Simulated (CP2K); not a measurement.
HgTe (Coloradoite): equation of state with PBEsol

Crystal: HgTe (Coloradoite).

```
Hg Te
1.0
     4.54599    0.00000    0.00000
     2.27299    3.93694    0.00000
     2.27299    1.31231    3.71178
Hg Te
1 1
Direct
  0.00000 0.00000 0.00000
  0.75000 0.75000 0.75000
```

```json
{
 "Program": "CP2K 2026.2",
 "Task": "equation of state",
 "Functional": "PBEsol",
 "Potentials or basis": "POTENTIAL_UZH Hg GTH-PBE-q12, Te GTH-PBE-q6; DZVP-MOLOPT-PBE-GTH basis",
 "Density cutoff": "6123 eV",
 "k mesh": "7 × 7 × 7",
 "Occupations": "fermi-dirac, width 0.05 eV",
 "Spin": "no spin polarisation"
}
```

```
Equilibrium volume : 35.48 Å³/atom (rough: see the caveat)
Bulk modulus       : 42 GPa (rough)
```

Energy against volume, from the lowest point:
```csv
volume (Å³/atom),energy (meV/atom)
31.223,86.83
31.887,59.15
32.551,37.57
33.215,21.43
33.880,10.13
34.544,3.14
35.208,0.00
```

All runs of the series together: 69 s on 2 threads of Arm Neoverse V2, on a shared host.

Caveat: the minimum lies near or beyond the end of the volumes run; the potentials were made for another functional, which shifts forces and pressure; the basis of atomic orbitals isn't converged, which shifts pressures, moduli and gaps. Spin-orbit coupling is left out, which matters for the levels of Hg, Te.
